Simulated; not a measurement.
SrAl₄

```
Sr Al
1.0
    -2.24454    2.24454    5.60320
     2.24454   -2.24454    5.60320
     2.24454    2.24454   -5.60320
Sr Al
1 4
Direct
  0.00000 0.00000 0.00000
  0.75000 0.25000 0.50000
  0.25000 0.75000 0.50000
  0.39572 0.39572 0.00000
  0.60428 0.60428 0.00000
```

Atoms are numbered in the order listed.

The cell comes from COD entry 3000256, which wasn't checked; take it as a given geometry. It was measured hot, at 800 K.

These are results of an electronic-structure code, DFT, PBE, all-electron LAPW, scalar-relativistic, not measurements.

The runs use a Γ-centred 9×9×9 k mesh, Fermi–Dirac smearing of 0.05 eV, basis error target 1 meV/atom, no spin polarisation.

```json
{
 "Volume per atom": "22.58 Å³",
 "Pressure at this cell": "-0.09 GPa"
}
```

Question: Predict this quantity. Density of states at the Fermi level (0.2 eV bin).

Answer: 1.01 states/eV per cell.

Question: Band gap: what does the calculation give?

Answer: none: bands cross the Fermi level, a metal.

Question: Löwdin charges (with 0.32 e of the cell spilling out of the atomic basis, so their sizes and signs hang on that basis): what does the calculation give?

Answer: Sr1 1.82, Al2 -0.22, Al4 -0.53 e.

Question: Largest force: what does the calculation give?

Answer: 2.466 eV/Å on Al4.

Question: Give the computed value. Stress xx, yy, zz (compression positive).

Answer: -1.62, -1.62, 2.97 GPa.

The run behind this (5 atoms in its input) needed 76 s of wall time on 2 threads of AMD EPYC 7R43 (Zen 3), with a peak memory of 0.71 GiB. Launch command: `dft run input.yaml --threads 2 --pin off --max-ram 6144MiB --backend cpu --events-out ev --progress --plain --runs-dir out`. The host was shared, and the program was a development build.
